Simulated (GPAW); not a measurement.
Crystal: TiRh.

```
CELL_PARAMETERS angstrom
3.11520 0.00000 0.00000
0.00000 3.11520 0.00000
0.00000 0.00000 3.11520
ATOMIC_POSITIONS crystal
Rh 0.00000 0.00000 0.00000
Ti 0.50000 0.50000 0.50000
```

The cell comes from a database or a generator and needn't be the stable form of this composition.

* Program: GPAW 26.7.0
* Task: relaxation of cell and atoms
* Functional: PBEsol
* Potentials or basis: PAW data sets generated in the run's folder for this functional
* Cutoff: 600 eV
* Basis: pw
* k mesh: 9 × 9 × 9
* Occupations: fermi-dirac, width 0.05 eV
* Spin: no spin polarisation

At the start: pressure -7.2 GPa; volume 15.12 Å³/atom.

**Question.** Where does the relaxation end?

**Answer.** Over 4 steps the energy falls by 11.1 meV/atom and the volume is 14.56 Å³/atom (-3.7 %); space group Pm-3m (No. 221, to 0.05 Å).

Step by step:
```csv
step,energy change (eV),largest force (eV/Å),pressure (GPa),volume (Å³)
1,0.0000,0.0000,-7.17,30.23
2,-0.0146,0.0000,-4.55,29.80
3,-0.0221,0.0000,0.23,29.08
4,-0.0222,0.0000,-0.01,29.12
```

Final structure:
```cif
data_structure
_symmetry_space_group_name_H-M 'P 1'
_symmetry_Int_Tables_number 1
_cell_length_a 3.0764
_cell_length_b 3.0764
_cell_length_c 3.0764
_cell_angle_alpha 90.000
_cell_angle_beta 90.000
_cell_angle_gamma 90.000
_cell_volume 29.12
loop_
_atom_site_label
_atom_site_type_symbol
_atom_site_fract_x
_atom_site_fract_y
_atom_site_fract_z
_atom_site_occupancy
Rh1 Rh 0.00000 0.00000 0.00000 1
Ti1 Ti 0.50000 0.50000 0.50000 1
```

Caveat: the real-space grid changes only in steps as the cell moves.

Time and hardware: the PBEsol cell relaxation behind this (2 atoms in its input) took 58 s (wall time) on one thread of Intel Xeon Platinum 8375C (Ice Lake). The host was shared with other jobs.
